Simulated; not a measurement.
Al₂O₃: a vibration from a frozen displacement

Method: DFT PBE+D3(BJ), scalar-relativistic, plane waves, PAW. The runs took a 420 eV cutoff, a Γ-centred 12×12×4 mesh and Gaussian smearing (0.05 eV). No spin polarisation. Energies are free energies at this smearing, counted from the undisturbed cell; pressure is positive in compression.

The starting cell (relaxed at this level; this form isn't the usual structure):

```
Al O
1.0
     2.99632    0.00000    0.00000
    -1.49816    2.59489    0.00000
     0.00000    0.00000    7.44895
Al O
2 3
Direct
  0.00000 0.00000 0.27529
  0.00000 0.00000 0.72471
  0.33333 0.66667 0.19534
  0.66667 0.33333 0.80466
  0.00000 0.00000 0.50000
```

Atom 3 (O) is moved by x along the Cartesian unit vector (0.000, -0.946, 0.326); the cell and all other atoms stay fixed. The cell's volume is 57.92 Å³; the moved atoms weigh 15.999 u together and the others 85.961 u.

```
  x (Å)  ΔE (meV/cell) total force on the moved atoms along the move (eV/Å) pressure (GPa)
-0.2000         194.03                                                1.6028          0.0333
-0.1333          96.81                                                1.2835         -0.2489
-0.0667          27.25                                                0.7689         -0.3010
 0.0000           0.00                                                0.0000         -0.0154
 0.0333           8.12                                               -0.5027          0.2931
 0.0667          34.64                                               -1.1025          0.7381
 0.1000          82.82                                               -1.8110          1.3372
 0.1333         156.68                                               -2.6474          2.1140
 0.1667         261.16                                               -3.6360          3.0968
 0.2000         401.03                                               -4.7958          4.3074
```

**Question.** What frequency belongs to this motion?

**Answer.** The force constant is k = −dF/dx = 13.906 eV/Å², from the parabola through x = -0.0667, 0 and 0.0333. In every cell the moved atoms swing against the rest, so the mass is μ = m₁m₂/(m₁ + m₂) = 13.489 u, and ν̃ = 521.5 cm⁻¹ × √(|k|/μ) = 529 cm⁻¹. Steps this long are already anharmonic: the energies of the same points give k = 13.049 eV/Å², so the harmonic k is uncertain by that gap or more. The pattern needn't be a normal mode: ν̃² is then a weighted mean of the squared nonzero frequencies at the zone centre of this cell, taken without macroscopic field, so it lies between the lowest and the highest of them.

**Question.** How far does the harmonic law reach?

**Answer.** At x = -0.200 Å, kx²/2 = 278.13 meV against the computed 194.03 meV (-30.2 %): the well softens in this direction at large amplitude.

Cost: 10 runs of about 2.2 core-minutes in all, on Arm Neoverse V2 (shared hosts).

The displacement runs almost exactly along one of the moved oxygen's three short Al–O bonds, with positive x compressing it, and this explains the lopsided well. At 0.2000 Å the energy reaches 401.03 meV, against 194.03 meV for the same distance the other way. Shortening the bond brings on the steep overlap repulsion between closed-shell-like oxide and aluminium ions, while stretching it weakens the attraction only gradually. The softening is therefore one side of a mainly cubic anharmonicity, with stiffening on the other.

The pressure fits this picture: it climbs steeply under compression, but on the stretching side it dips slightly and then recovers. That recovery probably reflects the oxygen being pushed towards its two other aluminium neighbours, whose bonds shorten as the first one lengthens.

The frequency thus measures mainly Al–O stretching stiffness in this layered arrangement and shouldn't be assigned to a band of corundum, where aluminium is octahedrally coordinated. Positive curvature along this one path doesn't establish that the structure is dynamically stable.
